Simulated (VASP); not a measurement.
The system is YAs.

```
CELL_PARAMETERS angstrom
0.00000 2.90500 2.90500
2.90500 0.00000 2.90500
2.90500 2.90500 0.00000
ATOMIC_POSITIONS crystal
Y 0.50000 0.50000 0.50000
As 0.00000 0.00000 0.00000
```

- Program: VASP 6.6.1
- Task: relaxation of cell and atoms
- Functional: PBE
- Dispersion: D4
- Potentials or basis: VASP PAW PBE potentials, release 64 (Y_sv, As)
- Cutoff: 600 eV
- k mesh: 8 × 8 × 8
- Occupations: fermi-dirac, width 0.02 eV
- Spin: no spin polarisation
- Hubbard terms: Y d U = 5.3 eV

At the start: pressure 6.7 GPa; volume 24.52 Å³/atom.

Where does the relaxation end?

Over 4 steps the energy falls by 38.1 meV/atom and the volume is 26.46 Å³/atom (+7.9 %); space group Fm-3m (No. 225, to 0.05 Å).

Step by step:
```csv
step,energy change (eV),largest force (eV/Å),pressure (GPa),volume (Å³)
1,0.0000,0.0000,6.67,49.03
2,-0.0377,0.0000,4.58,50.11
3,-0.0759,0.0000,0.41,52.66
4,-0.0763,0.0000,0.03,52.93
```

Final structure:
```
Y As
1.0
     0.00000    2.98002    2.98002
     2.98002    0.00000    2.98002
     2.98002    2.98002    0.00000
Y As
1 1
Direct
  0.50000 0.50000 0.50000
  0.00000 0.00000 0.00000
```

Caveat: U without spin polarisation on a metal has little footing; pairwise dispersion overbinds metals, which lowers pressure and volume; the U is typed as a test and isn't derived for this compound.

Cost: the PBE+D4+U cell relaxation behind this (2 atoms in its input) needed 2 min of wall time on one MPI rank of Intel Xeon 6975P-C (Granite Rapids). The host was shared, so the time is rough.
